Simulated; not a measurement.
## LiZnPS$_{4}$: settings compared

Launch command:

```bash
dft run input.yaml --threads 1 --pin off --max-ram 2560MiB --backend cpu --events-out ev --progress --plain --runs-dir out
```

Input:

```yaml
crystal:
  lattice:
    - [-2.85856492, 2.85856492, 4.44078907]
    - [2.85856492, -2.85856492, 4.44078907]
    - [2.85856492, 2.85856492, -4.44078907]
  atoms:
    - { symbol: P, position: [0.75, 0.25, 0.5] }
    - { symbol: Li, position: [0.5, 0.5, 0.0] }
    - { symbol: S, position: [0.412, 0.9223, 0.0647] }
    - { symbol: S, position: [0.0777, 0.1424, 0.4897] }
    - { symbol: S, position: [0.8576, 0.3473, 0.9353] }
    - { symbol: S, position: [0.6527, 0.588, 0.5103] }
    - { symbol: Zn, position: [0.0, 0.0, 0.0] }
  symmetry: { tolerance: 0.0003 }
kpoints:
  mp_grid: { grid: [5, 5, 5], shift: [0, 0, 0] }
magnetization:
  spin_polarized: false
scf:
  occupations: { method: fermi_dirac }
hamiltonian:
  pseudopotentials: { kind: paw }
  xc: r2scan
basis:
  ecutwfc: 500
output:
  forces: true
  stress: true
  eigenvalues: true
```

Origin of the cell: a database entry, scaled a little.

The smearing width isn't typed, so it takes its default of 0.1 eV.

Output of this run (shortened):

```
Pseudopotentials: kind: paw
Pseudopotential: P, paw, valence charge 5, recommended cutoff 500 eV (meta_gga), P.paw
Pseudopotential: Li, paw, valence charge 3, recommended cutoff 500 eV (meta_gga), Li.paw
Pseudopotential: S, paw, valence charge 6, recommended cutoff 500 eV (meta_gga), S.paw
Pseudopotential: Zn, paw, valence charge 12, recommended cutoff 500 eV (meta_gga), Zn.paw
Functional definition: r2SCAN
  exchange = r2scan_x(k0 = k0, k1 = k1, a1 = a1)
  correlation = r2scan_c
Crystal: 7 atoms, lattice volume = 145.150 Å³
Basis set: ecut = 500 eV, 3689 PW (Γ), exchange–correlation on 180×180×180 points (64 copies of the dense FFT grid, shifted against one another)
Bands: 29, of which v1, the nominal top of the filled ones, is band 22 counted from 1 (21 counted from 0)
[… 14 lines left out …]
Initial density: superposition of atomic densities (neutral atoms: chi_scale 0, normalization atom), corrected by the library's trained network
Functional: x = r2scan, c = r2scan; τ floored in thin density (d = 2e-4 eV/Å³)
SCF iter   1: F=—  HF=-7918.713447 eV  Δρ=9.34e-3  dr2=8.65e-2  dr2_τ=7.33e-2
SCF iter   2: F=—  HF=-7918.758318 eV  Δρ=2.70e-3  dr2=7.34e-3  dr2_τ=4.80e-4  defer=19
SCF iter   3: F=—  HF=-7918.754434 eV  Δρ=2.37e-3  dr2=4.35e-3  dr2_τ=6.75e-5  defer=19
SCF iter   4: F=—  HF=-7918.753794 eV  Δρ=8.83e-4  dr2=9.19e-4  dr2_τ=1.55e-5  defer=19
SCF iter   5: F=—  HF=-7918.753714 eV  Δρ=2.03e-4  dr2=6.64e-5  dr2_τ=1.31e-6  defer=19
SCF iter   6: F=—  HF=-7918.753764 eV  Δρ=4.19e-5  dr2=4.17e-6  dr2_τ=1.23e-7  defer=19
SCF iter   7: F=—  HF=-7918.753764 eV  Δρ=1.05e-5  dr2=3.19e-7  dr2_τ=6.52e-9  defer=19
SCF iter   8: F=-7918.753764 eV  HF=-7918.753764 eV  Δρ=3.18e-6  dr2=2.84e-8  dr2_τ=1.09e-9
SCF 1 converged in 8 iterations: F = -7918.753764 eV  dr2 = 2.84e-8
SCF converged after 8 iterations
Free energy (F): -7918.753764 eV
Harris-Foulkes:  -7918.753764 eV  (|F-HF|=3.68e-9)
Internal energy: -7918.753764 eV  (E = F + TS)
E sigma→0 (E₀):  -7918.753764 eV
Entropy (-TS):   -0.000000 eV (-0.000 meV/atom)
Fermi energy:    5.256085 eV
--- Per-component energies (eV) ---
  E_band       = -173.492353
  E_kinetic    = 655.958245
  E_local      = -3106.293524  (includes V_loc(G=0)·N_el)
  E_nonlocal   = 729.974213
  E_hartree    = 1245.838162
  E_xc         = -561.848857
  E_vxc        = -515.543280  (∫ρ·V_xc dr)
  E_paw        = -4885.665446  (= ΣΔE_a)
  E_vpaw       = -454.648125  (= ΣTr[D̂ρ^β])
  E_aug_tail   = -0.000149  (compensation charges beyond the density's cutoff)
  E_vtau       = 25.384030  (kinetic-family band-sum trace: ∫τ·v_τ [+ j·A + Jᵃ·Aᵃ] dr)
  E_ewald      = -1996.003879
  E_core_change = -0.712528  (= ΣΔE_core)
  E_smearing   = -0.000000  (= −TS)
  Σ components = -7918.753764   (vs F -7918.753764, Δ=0.00e0)
--- Forces (eV/Å), atoms counted from 1 ---
  atom   1  P      0.000000     0.000000     0.000000
  atom   2  Li     0.000000     0.000000     0.000000
  atom   3  S     -0.112700    -0.179435    -0.115568
  atom   4  S     -0.179435     0.112700     0.115568
  atom   5  S      0.112700     0.179435    -0.115568
  atom   6  S      0.179435    -0.112700     0.115568
  atom   7  Zn     0.000000     0.000000     0.000000
  max |Σ_I F_I| component: 1.25e-16 eV/Å
--- Stress (GPa, compression-positive) ---
        1.630446       0.000001      -0.000000
       -0.000001       1.630446      -0.000000
       -0.000000      -0.000000       1.454709
  P = ⅓ Tr σ = 1.5719 GPa (15.719 kbar)
```

The same input was run again with these changes:

1. `crystal.symmetry` { tolerance: 0.0003 } → { detect: false }
2. `scf.n_extra_bands` default → 1; `scf.occupations.width` default → 0.1
3. `hamiltonian.pseudopotentials` { kind: paw } → { kind: nc, accuracy: standard }
4. `hamiltonian.hubbard` default → { sites: [{ species: Li, l: f, u_eff: 4.0 }] }; `scf.max_iter` default → 100

| run | end | SCF iterations | P (GPa) | max force component (eV/Å) | moment (μB) | ΔE(σ→0) (meV/atom) |
| --- | --- | --- | --- | --- | --- | --- |
| base | converged | 8 | 1.57 | 0.179 | – | 0 |
| 1 | converged | 8 | 1.57 | 0.179 | – | 0.00 |
| 2 | converged | 8 | 1.57 | 0.179 | – | 0.00 |
| 3 | converged | 9 | 1.82 | 0.283 | – | – |
| 4 | input refused | 0 | – | – | – | – |

Energies are compared only where functional, datasets, charge and starting cell are the same.

Run 3: the cutoff lies below the datasets' advice; the norm-conserving files were made for PBE, not for this functional.

The base run ran for 12 s on 1 thread of Intel(R) Xeon(R) 6975P-C (Granite Rapids) (shared host), peak memory 0.87 GiB, from the program's own first density.
